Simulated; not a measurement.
# CuRhO2: all-electron results

```yaml
crystal:
  lattice:
    - [1.53750, 0.88768, 5.72167]
    - [-1.53750, 0.88768, 5.72167]
    - [0.00000, -1.77535, 5.72167]
  atoms:
    - { symbol: Cu, position: [0.00000, 0.00000, 0.00000] }
    - { symbol: Rh, position: [0.50000, 0.50000, 0.50000] }
    - { symbol: O, position: [0.11100, 0.11100, 0.11100] }
    - { symbol: O, position: [0.88900, 0.88900, 0.88900] }
```

Atom numbers follow the list: Cu1, Rh2, O3, O4.

The geometry is COD entry 1008162, unchecked; take it as a test cell.

Levels of theory: DFT, PBE, all-electron LAPW, scalar-relativistic; DFT, PBE, PAW with the program's default frozen-core files, scalar-relativistic.

For LAPW: a Γ-centred 14×14×14 k mesh, Fermi–Dirac smearing of 0.05 eV, basis error target 1 meV/atom, no spin polarisation. PAW takes a cutoff of 420 eV at this cell. The runs share mesh, smearing and spin set-up. Values come from LAPW unless marked.

```yaml
Bader_charges_from_the_PAW_run: Cu1 +0.54, Rh2 +1.30, O3 -0.92 e
Pressure_at_this_cell: 67.4 kbar
Löwdin_charges_with_0.16_e_of_the_cell_spilling_out_of_the_atomic_basis_so_their_sizes_and_signs_hang_on_that_basis: Cu1 0.56, Rh2 1.00, O3 -0.70 e
Smallest_direct_gap_on_the_path: 1.58 eV
Largest_force: 1.497 eV/Å on O3
Volume_per_atom: 11.71 Å³
```

Problem. Band gap: what does the calculation give?

Solution. 0.75 eV.

Problem. Give the computed value. Stress xx, yy, zz (compression positive).

Solution. 9.72, 9.72, 0.79 GPa.

Of two timed runs behind this (inputs of 4 atoms), the shorter took 61 s of wall time and the longer 7.7 min, on one thread of Arm Neoverse V1. Launch command: `dft run input.yaml --threads 1 --pin off --max-ram 3072MiB --backend cpu --events-out ev --progress --plain --runs-dir out`. The hosts were shared with other jobs. The program was a development build.
